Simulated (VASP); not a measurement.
# GeSe (Fm-3m) in VASP: notebook

Aim: see how the results for GeSe move with the level of theory and the settings. Levels: LDA, RPBE+D3(BJ), PBE. Tasks: single point.

Program: VASP 6.6.1. These are calculated values, not measurements. Logs are shortened: lines on timing, memory, paths and dates and some standing lists are left out, and cuts for length are marked.

## (1) Starting point

The structure is cubic, space group Fm-3m (No. 225). Conventional cell: a = 5.617 Å, b = 5.617 Å, c = 5.617 Å, α = 90.00°, β = 90.00°, γ = 90.00°. Around Se (site symmetry m-3m) lie 6 Ge at 2.81 Å. Ge (site symmetry m-3m) has 6 Se at 2.81 Å as nearest neighbours.

Measurements of this composition are mostly on another form, of space group No. 62.

## (2) Single point, LDA, collinear spin, typed start

INCAR reads:

```
SYSTEM = GeSe
PREC     = Accurate       ! precision mode
ENCUT    = 520            ! plane-wave cutoff, eV
EDIFF    = 1E-7           ! SCF threshold, eV
ISMEAR   = -1             ! smearing method
SIGMA    = 0.05           ! smearing width, eV
LREAL    = .False.        ! projectors in reciprocal space
LASPH    = .True.         ! aspherical terms in the spheres
NELM     = 150            ! most SCF steps
ALGO     = Normal         ! electronic algorithm
ISIF     = 2              ! what is computed and relaxed
LWAVE    = .False.        ! write WAVECAR
LCHARG   = .False.        ! write CHGCAR
ISPIN    = 2              ! spin polarisation
MAGMOM   = 0.5 0          ! initial moments
LORBIT   = 11             ! projections on sites
GGA      = CA             ! functional
NBANDS   = 21             ! bands
```

KPOINTS reads:

```
regular mesh
0
Gamma
  8 8 8
  0 0 0
```

POSCAR reads:

```
GeSe
1.0
    0.0000000000      2.8084536552      2.8084536552
    2.8084536552      0.0000000000      2.8084536552
    2.8084536552      2.8084536552      0.0000000000
Se Ge
1 1
Direct
    0.5000000000      0.5000000000      0.5000000000
    0.0000000000      0.0000000000      0.0000000000
```

Potentials or basis: VASP PAW LDA potentials, release 64 (Se, Ge_d).

On the command line:

```console
cat potpaw_LDA.64/Se/POTCAR potpaw_LDA.64/Ge_d/POTCAR > POTCAR
mpirun -np 1 vasp_std > vasp.out
```

OUTCAR:

```text
SYSTEM = GeSe
   PREC = Accurate
   ENCUT = 520
   EDIFF = 1E-7
   ISMEAR = -1
   LREAL = .False.
   LASPH = .True.
   NELM = 150
   ISIF = 2
   ISPIN = 2
   LORBIT = 11
   GGA = CA

 ion  position               nearest neighbor table
   1  0.500  0.500  0.500-   2 2.81   2 2.81   2 2.81   2 2.81   2 2.81   2 2.81
   2  0.000  0.000  0.000-   1 2.81   1 2.81   1 2.81   1 2.81   1 2.81   1 2.81

  LATTYP: Found a face centered cubic cell.
 ALAT       =     5.6169073104

  Lattice vectors:

 A1 = (   0.0000000000,   2.8084536552,   2.8084536552)
 A2 = (   2.8084536552,   0.0000000000,   2.8084536552)
 A3 = (   2.8084536552,   2.8084536552,   0.0000000000)

Analysis of symmetry for initial positions (statically):
=====================================================================
 Subroutine PRICEL returns:
 Original cell was already a primitive cell.

 Routine SETGRP: Setting up the symmetry group for a
 face centered cubic supercell.

 Subroutine GETGRP returns: Found 48 space group operations
 (whereof 48 operations were pure point group operations)
 out of a pool of 48 trial point group operations.

The static configuration has the point symmetry O_h .

Analysis of symmetry for dynamics (positions and initial velocities):
=====================================================================
 Subroutine PRICEL returns:
 Original cell was already a primitive cell.

 Routine SETGRP: Setting up the symmetry group for a
 face centered cubic supercell.

 Subroutine GETGRP returns: Found 48 space group operations
 (whereof 48 operations were pure point group operations)
 out of a pool of 48 trial point group operations.

The dynamic configuration has the point symmetry O_h .

Analysis of structural, dynamic, and magnetic symmetry:
=====================================================================
 Subroutine PRICEL returns:
 Original cell was already a primitive cell.

 Routine SETGRP: Setting up the symmetry group for a
 face centered cubic supercell.

 Subroutine GETGRP returns: Found 48 space group operations
 (whereof 48 operations were pure point group operations)
 out of a pool of 48 trial point group operations.

The overall configuration has the point symmetry O_h .

 Subroutine INISYM returns: Found 48 space group operations
 (whereof 48 operations are pure point group operations),
 and found     1 'primitive' translations

----------------------------------------------------------------------------------------

                                     Primitive cell

  volume of cell :      44.3029

  direct lattice vectors                    reciprocal lattice vectors
     0.000000000  2.808453655  2.808453655    -0.178033915  0.178033915  0.178033915
     2.808453655  0.000000000  2.808453655     0.178033915 -0.178033915  0.178033915
     2.808453655  2.808453655  0.000000000     0.178033915  0.178033915 -0.178033915

  length of vectors
     3.971753248  3.971753248  3.971753248     0.308363787  0.308363787  0.308363787

  position of ions in fractional coordinates (direct lattice)
     0.500000000  0.500000000  0.500000000
     0.000000000  0.000000000  0.000000000

  ion indices of the primitive-cell ions
   primitive index   ion index
                 1           1
                 2           2

----------------------------------------------------------------------------------------

 KPOINTS: regular mesh

Automatic generation of k-mesh.
 Grid dimensions read from file:
 generate k-points for:    8    8    8

 Generating k-lattice:

  Cartesian coordinates                     Fractional coordinates (reciprocal lattice)
    -0.022254239  0.022254239  0.022254239     0.125000000  0.000000000  0.000000000
     0.022254239 -0.022254239  0.022254239     0.000000000  0.125000000  0.000000000
     0.022254239  0.022254239 -0.022254239     0.000000000  0.000000000  0.125000000

  Length of vectors
     0.038545473  0.038545473  0.038545473

  Shift w.r.t. Gamma in fractional coordinates (k-lattice)
     0.000000000  0.000000000  0.000000000

 Subroutine IBZKPT returns following result:
 ===========================================

 Found     29 irreducible k-points:

 Following reciprocal coordinates:
            Coordinates               Weight
  0.000000  0.000000  0.000000      1.000000
  0.125000  0.000000  0.000000      8.000000
  0.250000  0.000000  0.000000      8.000000
  0.375000  0.000000  0.000000      8.000000
  0.500000  0.000000  0.000000      4.000000
  0.125000  0.125000  0.000000      6.000000
[... 16 lines left out ...]
  0.500000  0.250000  0.125000     48.000000
 -0.375000  0.250000  0.125000     24.000000
 [... further k-points ...]
   k-points           NKPTS =     29   k-points in BZ     NKDIM =     29   number of bands    NBANDS=     21
   number of dos      NEDOS =    301   number of ions     NIONS =      2
   total plane-waves  NPLWV =  27000
   dimension x,y,z NGX =    30 NGY =   30 NGZ =   30
   dimension x,y,z NGXF=    60 NGYF=   60 NGZF=   60
   ions per type =               1   1
   NGX,Y,Z   is equivalent  to a cutoff of  12.56, 12.56, 12.56 a.u.
   NGXF,Y,Z  is equivalent  to a cutoff of  25.11, 25.11, 25.11 a.u.
 SYSTEM =  GeSe
   PREC   = accura    normal or accurate (medium, high low for compatibility)
   ISTART =      0    job   : 0-new  1-cont  2-samecut
   ICHARG =      2    charge: 1-file 2-atom 10-const
   ISPIN  =      2    spin polarized calculation?
   LNONCOLLINEAR =      F non collinear calculations
   LSORBIT =      F    spin-orbit coupling
   LASPH  =      T    aspherical Exc in radial PAW
   ENCUT  =  520.0 eV  38.22 Ry    6.18 a.u.   7.38  7.38  7.38*2*pi/ulx,y,z
   NELM   =    150;   NELMIN=  2; NELMDL= -5     # of ELM steps
   EDIFF  = 0.1E-06   stopping-criterion for ELM
   LREAL  =      F    real-space projection
   EDIFFG = 0.1E-05   stopping-criterion for IOM
   NSW    =      0    number of steps for IOM
   IBRION =     -1    ionic relax: 0-MD 1-quasi-New 2-CG
   NFREE  =      0    steps in history (QN), initial steepest desc. (CG)
   ISIF   =      2    stress and relaxation
   ISYM   =      2    0-nonsym 1-usesym 2-fastsym
   POTIM  = 0.5000    time-step for ionic-motion
   TEBEG  =    0.0;   TEEND  =   0.0 temperature during run
   PSTRESS=    0.0 pullay stress
   NELECT =      20.0000    total number of electrons
   NUPDOWN=      -1.0000    fix difference up-down
   EMIN   =  10.00;   EMAX   =-10.00  energy-range for DOS
   EFERMI =   0.00;   METHOD = LEGACY
   ISMEAR =    -1;   SIGMA  =   0.05  broadening in eV -4-tet -1-fermi 0-gaus
   EFERMI_NEDOS =   21; number of points for ismear=-14 and -15
   IALGO  =     38    algorithm
   IMIX   =      4    mixing-type and parameters
     AMIX     =   0.40;   BMIX     =  1.00
     AMIX_MAG =   1.60;   BMIX_MAG =  1.00
  volume/ion in A,a.u.               =      22.15       149.49
  Fermi-wavevector in a.u.,A,eV,Ry     =   1.255859  2.373230 21.458864  1.577182
  Thomas-Fermi vector in A             =   2.389595
   LORBIT       =     11    0 simple, 1 ext, 2 COOP (PROOUT), +10 PAW based schemes
   GGA     = CA    functional components
   LHFCALC =     F    Hartree Fock is set to
   AEXX    =    0.0000 exact exchange contribution
   IVDW    =     0    specifies the selected vdW correction
   LEPSILON=     F    determine dielectric tensor
   LRPA    =     F    only Hartree local field effects (RPA)
 spin polarized calculation
  energy-cutoff  :      520.00
  volume of cell :       44.30
 maximum number of plane-waves:      1243
 NGX is ok and might be reduce to    30
   NGX = 15   NGY = 15   NGZ = 15

 number of electron      20.0000018 magnetization      -0.0003887

 number of electron      20.0000018 magnetization       0.0000928

 Free energy of the ion-electron system (eV)
  ---------------------------------------------------
  ext. energy  EPLUGINS =         0.00000000
  ---------------------------------------------------
  free energy    TOTEN  =        -9.79920419 eV

  energy without entropy =       -9.79852008  energy(sigma->0) =       -9.79886213

 E-fermi :   5.1502     XC(G=0): -10.4279

 val. band max:        5.0645801762   @ k =   0.5000   0.0000   0.0000
 cond. band min:       5.2350872435   @ k =   0.5000   0.0000   0.0000
 fundamental gap:      0.1705070673
 Fermi energy:         5.1501536802

 spin component 1

 k-point     1 :       0.0000    0.0000    0.0000
  band No.  band energies     occupation
      1     -20.1143      1.00000
      2     -20.1143      1.00000
      3     -20.1101      1.00000
      4     -20.1101      1.00000
      5     -20.1101      1.00000
      6      -9.7992      1.00000
[... 13 lines left out ...]
     20      14.6454      0.00000
     21      29.4003      0.00000
[... 529 lines left out ...]
 k-point    24 :      -0.3750    0.2500    0.1250
  band No.  band energies     occupation
      1     -20.1190      1.00000
      2     -20.1153      1.00000
      3     -20.1082      1.00000
      4     -20.1068      1.00000
      5     -20.1047      1.00000
      6      -8.1198      1.00000
[... 13 lines left out ...]
     20      20.9283      0.00000
     21      21.7486      0.00000

 [... further k-points ...]

 spin component 2

 k-point     1 :       0.0000    0.0000    0.0000
  band No.  band energies     occupation
      1     -20.1143      1.00000
      2     -20.1143      1.00000
      3     -20.1101      1.00000
      4     -20.1101      1.00000
      5     -20.1101      1.00000
      6      -9.7991      1.00000
[... 13 lines left out ...]
     20      14.6454      0.00000
     21      29.4031      0.00000
[... 529 lines left out ...]
 k-point    24 :      -0.3750    0.2500    0.1250
  band No.  band energies     occupation
      1     -20.1190      1.00000
      2     -20.1153      1.00000
      3     -20.1082      1.00000
      4     -20.1067      1.00000
      5     -20.1047      1.00000
      6      -8.1198      1.00000
[... 13 lines left out ...]
     20      20.9284      0.00000
     21      21.7487      0.00000

 [... further k-points ...]
[... 5 lines left out ...]
  --------------------------------------------------------------------------------------
  -------------------------------------------------------------------------------------
  Total       -0.9029155     -0.9029155     -0.9029155      0.0000000      0.0000000      0.0000000
  in kB      -32.6532113    -32.6532113    -32.6532113      0.0000000      0.0000000      0.0000000
  external PRESSURE =     -32.6532113 kB  Pullay stress =       0.0000000 kB

 VOLUME and BASIS-vectors are now :
 -----------------------------------------------------------------------------
  energy-cutoff  :      520.00
  volume of cell :       44.30
      direct lattice vectors                 reciprocal lattice vectors
     0.000000000  2.808453655  2.808453655    -0.178033915  0.178033915  0.178033915
     2.808453655  0.000000000  2.808453655     0.178033915 -0.178033915  0.178033915
     2.808453655  2.808453655  0.000000000     0.178033915  0.178033915 -0.178033915

 POSITION                                       TOTAL-FORCE (eV/Angst)
 -----------------------------------------------------------------------------------
      2.80845      2.80845      2.80845        -0.000000     -0.000000      0.000000
      0.00000      0.00000      0.00000         0.000000      0.000000     -0.000000
 -----------------------------------------------------------------------------------
    total drift:                               -0.000000      0.000000      0.000000

  FREE ENERGIE OF THE ION-ELECTRON SYSTEM (eV)
  ---------------------------------------------------
  free  energy   TOTEN  =        -9.7992041858 eV

  energy  without entropy=       -9.7985200782  energy(sigma->0) =       -9.79886213

 total charge

# of ion       s       p       d       tot
------------------------------------------
    1        1.483   2.279   0.035   3.798
    2        1.356   0.723  10.023  12.102
--------------------------------------------------
tot          2.839   3.003  10.058  15.900

 magnetization (x)

# of ion       s       p       d       tot
------------------------------------------
    1       -0.000   0.000  -0.000   0.000
    2        0.000   0.000   0.000   0.000
--------------------------------------------------
tot         -0.000   0.000  -0.000   0.000
```

Run time: 35 s. Hardware: 1 thread of Intel Xeon Platinum 8488C (Sapphire Rapids), shared host; peak memory 0.18 GiB.

Results:

```yaml
Free_energy: -9.7992 eV
Pressure: -3.3 GPa
Band_gap_on_the_k_mesh: 0.17 eV, direct
Net_moment: 0.00 μB per cell
Valence_electrons_inside_the_program's_atomic_spheres: Se 3.80; Ge 12.10
```

Levels at points of the mesh, in eV from the valence-band top:
Spin up:
| k point | band 8 | band 9 | band 10 | band 11 | band 12 | band 13 |
| --- | --- | --- | --- | --- | --- | --- |
| (0.00, 0.00, 0.00) | -2.25 | -2.25 | -2.25 | 4.06 | 4.06 | 4.06 |
| (0.50, 0.00, 0.00) | -1.99 | -1.99 | 0.00 | 0.17 | 0.64 | 0.64 |
| (0.50, 0.50, 0.00) | -6.34 | -4.11 | -4.11 | 2.82 | 5.60 | 5.60 |
Spin down:
```tsv
k point	band 6	band 7	band 8	band 9	band 10	band 11	band 12	band 13	band 14	band 15
(0.00, 0.00, 0.00)	-14.86	-5.53	-2.25	-2.25	-2.25	4.06	4.06	4.06	6.04	6.04
(0.50, 0.00, 0.00)	-13.38	-9.51	-1.99	-1.99	0.00	0.17	0.64	0.64	9.36	10.81
(0.50, 0.50, 0.00)	-13.07	-7.36	-6.34	-4.11	-4.11	2.82	5.60	5.60	6.90	11.00
```

A k mesh can miss the band edges.

## (3) Single point, RPBE+D3(BJ), collinear spin, typed start (atoms moved at random, drawn with an rms of 0.15 Å)

INCAR reads:

```
ALGO = Fast
EDIFF = 1E-7
ENCUT = 520
GGA = RP
ISIF = 2
ISMEAR = -1
ISPIN = 2
IVDW = 12
LASPH = True
LCHARG = True
LELF = True
LORBIT = 11
LREAL = False
LVHAR = True
LWAVE = False
MAGMOM = 1 0
NBANDS = 21
NELM = 150
NUPDOWN = 1.0
PREC = Accurate
SIGMA = 0.1
```

KPOINTS reads:

```
k-points
0
Gamma
  6 6 6
```

POSCAR reads:

```
GeSe
1.0
    0.0000000000      2.8084536552      2.8084536552
    2.8084536552      0.0000000000      2.8084536552
    2.8084536552      2.8084536552      0.0000000000
Se Ge
1 1
Direct
    0.5000550251      0.5235775207      0.4741212108
    0.0003429749      0.0235124793     -0.0260392108
```

Potentials or basis: VASP PAW PBE potentials, release 64 (Se, Ge_d).

On the command line:

```console
cat potpaw_PBE.64/Se/POTCAR potpaw_PBE.64/Ge_d/POTCAR > POTCAR
mpirun -np 1 vasp_std > vasp.out
```

Run time: 1.8 min. Hardware: 1 thread of Intel Xeon Platinum 8488C (Sapphire Rapids), shared host; peak memory 0.26 GiB.

It converged, with:

```yaml
Free_energy: -9.6952 eV
Pressure: -11.0 GPa
Net_moment: 1.00 μB per cell
Site_moments: Se +0.23; Ge +0.36 μB
Valence_electrons_inside_the_program's_atomic_spheres: Se 3.75; Ge 12.12
Dispersion_energy_per_atom: -1.438 eV
```

Forces in eV/Å, atoms in the order of the input:
```
Se  -0.001  0.001  0.001
Ge   0.001 -0.001 -0.001
```

Caveat: the PAW data sets were made with another functional, which shifts forces and pressure a little; the total moment is fixed, so each spin has its own Fermi level.

(Continued in part 2 of 2.)
